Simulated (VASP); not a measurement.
ZrO2:

```
Zr O
1.0
     3.59610    0.00000    0.00000
     0.00000    3.59610    0.00000
     0.00000    0.00000    5.17700
Zr O
2 4
Direct
  0.50000 0.50000 0.50000
  0.00000 0.00000 0.00000
  0.50000 0.00000 0.79700
  0.50000 0.00000 0.29700
  0.00000 0.50000 0.70300
  0.00000 0.50000 0.20300
```

* Program: VASP 6.6.1
* Task: relaxation of cell and atoms
* Functional: PBE
* Potentials or basis: VASP PAW PBE potentials, release 64 (Zr_sv, O)
* Cutoff: 600 eV
* k mesh: 7 × 7 × 5
* Occupations: fermi-dirac, width 0.05 eV
* Spin: no spin polarisation

At the start: pressure 5.4 GPa; volume 11.16 Å³/atom.

Q: How do energy, volume and symmetry change on relaxing?

A: Over 7 steps the energy falls by 6.7 meV/atom and the volume is 11.52 Å³/atom (+3.2 %); space group P4_2/nmc (No. 137, to 0.05 Å).

Step by step:
```csv
step,energy change (eV),largest force (eV/Å),pressure (GPa),volume (Å³)
1,0.0000,0.0244,5.40,66.95
2,0.0200,0.2685,-6.70,70.66
3,-0.0257,0.1321,-0.10,68.51
4,-0.0292,0.1256,-0.06,68.59
5,-0.0346,0.0991,0.12,68.82
6,-0.0373,0.0743,0.07,68.91
7,-0.0401,0.0168,0.00,69.11
```

Final structure:
```
Zr O
1.0
     3.62220    0.00000    0.00000
     0.00000    3.62220    0.00000
     0.00000    0.00000    5.26724
Zr O
2 4
Cartesian
  1.8111 1.8111 2.6336
  0.0000 0.0000 0.0000
  1.8111 0.0000 4.2402
  1.8111 0.0000 1.6066
  3.6222 1.8111 3.6606
  3.6222 1.8111 1.0270
```

Run time: the PBE cell relaxation behind this (6 atoms in its input) took 3.2 min of wall time on one MPI rank of Intel Xeon 6975P-C (Granite Rapids). The command was `mpirun -np 1 vasp_std > vasp.out`. The host was shared, so the time is rough.
